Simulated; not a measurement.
# BN: the effect of functional

The system is BN.

```xyz
2
Lattice="1.2676 0.7318 3.4173 -1.2676 0.7318 3.4173 0.0000 -1.4637 3.4173" Properties=species:S:1:pos:R:3 pbc="T T T"
N     0.0000    0.0000    6.8405
B     0.0000    0.0000    0.0034
```

The cell is a database's computed one.

The cell isn't the ideal one: volume scaled by 1.04.

Alike in all runs:

| Property | Result |
| --- | --- |
| Program | unnamed code |
| Task | single point |
| Potentials or basis | all-electron LAPW, scalar-relativistic |
| Basis error allowed | 0.001 eV/atom |
| k mesh | 12 × 12 × 12 |
| Occupations | fermi-dirac, width 0.05 eV |
| Spin | no spin polarisation |

```tsv
functional	cutoff	gap on the mesh (eV)	pressure (GPa)
LDA	513 eV (chosen from the basis error)	4.05	-12.7
PBEsol	511 eV (chosen from the basis error)	4.14	-8.1
r2SCAN	510 eV (chosen from the basis error)	?	?
```

Task: What does the run with functional r2SCAN give?

Result: gap on the mesh 4.74 eV; pressure -9.3 GPa.

A k mesh can miss the band edges.

Wall-clock times with 2 atoms in the input: LDA single point, 37 s on one thread of Arm Neoverse V1; r2SCAN single point, 41 s on one thread of Arm Neoverse V1; PBEsol single point, 64 s on one thread of Arm Neoverse N1. This isn't a like-for-like benchmark. The hosts were shared, and the program was a development build.
